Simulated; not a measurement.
HfOs: from pressures at one cell to lattice constants

```cif
data_structure
_symmetry_space_group_name_H-M 'P 1'
_symmetry_Int_Tables_number 1
_cell_length_a 3.2435
_cell_length_b 3.2435
_cell_length_c 3.2435
_cell_angle_alpha 90.000
_cell_angle_beta 90.000
_cell_angle_gamma 90.000
_cell_volume 34.12
loop_
_atom_site_label
_atom_site_type_symbol
_atom_site_fract_x
_atom_site_fract_y
_atom_site_fract_z
_atom_site_occupancy
Hf1 Hf 0.00000 0.00000 0.00000 1
Os1 Os 0.50000 0.50000 0.50000 1
```

The runs use the primitive cell with vectors (3.243, 0.000, 0.000), (0.000, 3.243, 0.000), (0.000, 0.000, 3.243) Å, to which the k mesh refers.

Conventional cell: a = 3.243 Å, b = 3.243 Å, c = 3.243 Å, α = 90.00°, β = 90.00°, γ = 90.00°. Around Hf (atom 1) lie 8 Os at 2.81 Å. Os (atom 2) is surrounded by 8 Hf at 2.81 Å.

Structure from Materials Project entry mp-11452 (possibly hypothetical), not relaxed further.

No spin–orbit coupling, which matters for the heavy atoms here.

All-electron LAPW, scalar-relativistic.

Sampling and basis: a Γ-centred 10×10×10 k mesh, Fermi–Dirac smearing of 0.08 eV, basis error target 0.25 meV/atom, no spin polarisation.

With PBE, a Birch–Murnaghan fit over five volumes gives V0 = 17.32 Å³/atom, B0 = 219.9 GPa and B0′ = 4.21. At the listed cell (17.06 Å³/atom) the functionals give these pressures:

```csv
functional,P (GPa)
PBE,3.37
LDA,-9.65
PBEsol,-4.40
r²SCAN,0.01
```

Task: Taking the stiffness at this cell, B = B0 + B0′P = 234.1 GPa, to hold for all functionals, estimate each one's zero-pressure volume for this shape.

Result: Murnaghan's form from the cell, V0 = V (1 − B0′P/B)^(−1/B0′), gives LDA 16.42, PBEsol 16.75, r²SCAN 17.06 Å³/atom, against 17.32 for PBE; in length, LDA -1.7 %, PBEsol -1.1 %, r²SCAN -0.5 % from PBE. Each functional's own stiffness differs, by 20 to 30 % at times, and the shifts of volume are uncertain by as much.

Task: A second LDA run at V/V(cell) = 0.96 gives -0.27 GPa. Use both LDA points to improve its estimate.

Result: The mean modulus over that step is −ΔP/Δln V = 230 GPa. A Murnaghan curve with the same B0′ through both points has B0 = 251 GPa and V0 = 16.36 Å³/atom, which replaces the first estimate of 16.42.

Task: A second r²SCAN run at V/V(cell) = 0.96 gives 10.33 GPa. Use both r²SCAN points to improve its estimate.

Result: The mean modulus over that step is −ΔP/Δln V = 253 GPa. A Murnaghan curve with the same B0′ through both points has B0 = 232 GPa and V0 = 17.06 Å³/atom, which confirms the first estimate of 17.06.

Time and hardware: 10 timed runs behind this (inputs of 2 atoms) took 29 to 60 s of wall time each (median 44 s), on one thread (processor not recorded). The program was a development build.
